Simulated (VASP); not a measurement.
## NaCrO2: single point with PBE

NaCrO2:

```xyz
4
Lattice="1.4954 0.8634 5.2541 -1.4954 0.8634 5.2541 0.0000 -1.7267 5.2541" Properties=species:S:1:pos:R:3 pbc="T T T"
Cr    0.0000    0.0000    0.0000
Na    0.0000    0.0000    7.8812
O     0.0000    0.0000   11.5507
O     0.0000    0.0000    4.2116
```

The cell is a database's computed one.

```json
{
 "Program": "VASP 6.6.1",
 "Task": "single point",
 "Functional": "PBE",
 "Potentials or basis": "VASP PAW PBE potentials, release 64 (Cr_pv, Na_pv, O)",
 "Cutoff": "520 eV",
 "k mesh": "10 × 10 × 10",
 "Occupations": "gaussian, width 0.026 eV",
 "Spin": "collinear spin, ferromagnetic start",
 "Starting moments": "[3.0, 0.0, 0.0, 0.0] μB"
}
```

```json
{
 "Pressure": "4.7 GPa",
 "Largest force": "0.005 eV/Å",
 "Band gap on the k mesh": "1.33 eV, indirect (least direct gap 1.56 eV)",
 "Net moment": "3.00 μB per cell",
 "Site moments": "Cr +2.83; Na -0.00; O +0.01 μB",
 "Valence electrons inside the program's atomic spheres": "Cr 10.71; Na 6.08; O 5.04"
}
```

Forces in eV/Å, atoms in the order of the input:
```
Cr   0.000  0.000  0.000
Na   0.000  0.000  0.000
O    0.000  0.000 -0.005
O    0.000  0.000  0.005
```

Stress tensor (GPa, compression positive):
```
4.91 0.00 0.00
0.00 4.91 0.00
0.00 0.00 4.28
```

Levels at points of the mesh, in eV from the valence-band top:
Spin up:
```csv
k point,band 14,band 15,band 16,band 17,band 18,band 19,band 20,band 21
"(0.00, 0.00, 0.00)",-2.39,-1.20,-1.20,-0.23,2.67,2.67,3.23,5.52
"(0.50, 0.00, 0.00)",-3.52,-1.13,-0.47,-0.21,2.31,2.68,5.52,8.27
"(0.50, 0.50, 0.00)",-3.34,-1.31,-0.47,-0.23,2.46,2.69,5.52,6.66
"(0.50, 0.50, 0.50)",-2.46,-1.19,-1.19,-0.13,2.72,2.72,5.11,5.51
```
Spin down:
```tsv
k point	band 10	band 11	band 12	band 13	band 14	band 15	band 16	band 17	band 18	band 19
(0.00, 0.00, 0.00)	-4.67	-4.67	-2.62	-2.37	-2.37	1.91	1.91	2.69	3.59	3.98
(0.50, 0.00, 0.00)	-5.22	-4.30	-4.19	-3.53	-3.43	1.56	2.87	2.90	3.81	4.08
(0.50, 0.50, 0.00)	-5.29	-4.30	-3.89	-3.43	-3.23	1.33	2.87	2.93	3.90	4.09
(0.50, 0.50, 0.50)	-4.63	-4.63	-3.90	-2.43	-2.43	1.92	1.92	2.64	4.03	4.03
```

Wall time 15 min on 1 thread of Intel(R) Xeon(R) Platinum 8488C (Sapphire Rapids), on a shared host, peak memory 0.44 GiB.

Caveat: a cell with one magnetic atom can't hold antiferromagnetic order, which such compounds often take. A k mesh can miss the band edges.
